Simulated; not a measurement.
# LiPd: from the listed structure to its properties

The task here is to estimate one member of a computed series from the others.

Computed with an electronic-structure code (DFT r2SCAN, scalar-relativistic, plane waves, PAW, unless a step's input says otherwise).

## The starting structure

Symmetry: P-6m2, No. 187, hexagonal system. The conventional cell has a = 2.767 Å, b = 2.767 Å, c = 4.131 Å, α = 90.00°, β = 90.00°, γ = 120.00°. Around Li (site symmetry -6m2) lie 6 Pd at 2.61 Å and 6 Li at 2.77 Å. Pd (site symmetry -6m2) is surrounded by 6 Li at 2.61 Å and 6 Pd at 2.77 Å.

Coordinates:

```cif
data_structure
_symmetry_space_group_name_H-M 'P-6m2'
_symmetry_Int_Tables_number 187
_cell_length_a 2.7673
_cell_length_b 2.7673
_cell_length_c 4.1306
_cell_angle_alpha 90.000
_cell_angle_beta 90.000
_cell_angle_gamma 120.000
_cell_volume 27.39
loop_
_atom_site_label
_atom_site_type_symbol
_atom_site_symmetry_multiplicity
_atom_site_Wyckoff_symbol
_atom_site_fract_x
_atom_site_fract_y
_atom_site_fract_z
_atom_site_occupancy
Li1 Li 1 a 0.00000 0.00000 0.00000 1
Pd1 Pd 1 d 0.33333 0.66667 0.50000 1
```

Source of the structure: the Crystallography Open Database.

The first run:

(A quick probe on a coarse mesh, which set the mesh and smearing, is not shown.)

File input.yaml:

```yaml
crystal:
  lattice:
    - [2.7673, 0.0, 0.0]
    - [-1.38365, 2.3965520999, 0.0]
    - [0.0, 0.0, 4.1306]
  atoms:
    - { symbol: Li, position: [0.0, 0.0, 0.0] }
    - { symbol: Pd, position: [0.3333333333, 0.6666666667, 0.5] }
basis:
  ecutwfc: 500
kpoints:
  mp_grid: { grid: [18, 18, 10] }
hamiltonian:
  xc: r2scan
scf:
  occupations: { method: gaussian, width: 0.1 }
output:
  forces: true
  stress: true
  eigenvalues: true
  write_density: true
  write_potential: true
  elf: true
  volumetric_format: npy
relax:
  adjacent_minimum: "off"
  f_tol: 0.005
  max_steps: 80
  cell: { stress_tol: 0.05 }
```

The run is started by

```
$ dft run input.yaml --threads 1 --pin off --max-ram 2560MiB --backend cpu --events-out ev --progress --plain --runs-dir out
```

Among the steps run: Relaxing cell and atoms; Static run: bands, density of states and charges; Point at V/V0 = 0.97; The cell scaled to 1.03 of its volume; Volume × 0.94; The cell scaled to 1.06 of its volume.

One of the session's tables, all rows but one given; the rest of the session is left out.

It belongs to the step «Equation of state». 

| volume (Å³/atom) | energy above the lowest point (meV/atom) | pressure (GPa) |
| --- | --- | --- |
| 12.900 | 14.5 | 5.99 |
| 13.312 | 3.4 | 2.76 |
| 13.724 | 0.0 | -0.01 |
| 14.136 | ? | ? |
| 14.547 | 11.8 | -4.34 |

**Question.** Estimate the row for volume (Å³/atom) = 14.136.

Worked estimate for «energy above the lowest point (meV/atom)». A straight line through the neighbours (13.724, 0.0) and (14.547, 11.8) gives 0.0 + (11.8 − 0.0) × (14.136 − 13.724) / (14.547 − 13.724) = 5.9; a parabola fitted to 3 rows on both sides gives 2.8.

As computed: energy above the lowest point (meV/atom): 3.1; pressure (GPa): -2.36. In «energy above the lowest point (meV/atom)» the line misses by +2.8 and the parabola by -0.3.

To keep in mind: The projections leave out shells that the potentials don't hold, such as empty d states.

Wall-clock times with 2 atoms in the input, where recorded: r2SCAN single point (2 runs), 4.6 to 76 s each; r2SCAN fixed-volume relaxation (4 runs), 67 to 77 s each; r2SCAN cell relaxation, 90 s. They ran on one thread of Arm Neoverse V1. Each time covers all that its run computed. The hosts were shared, and the program was a development build.
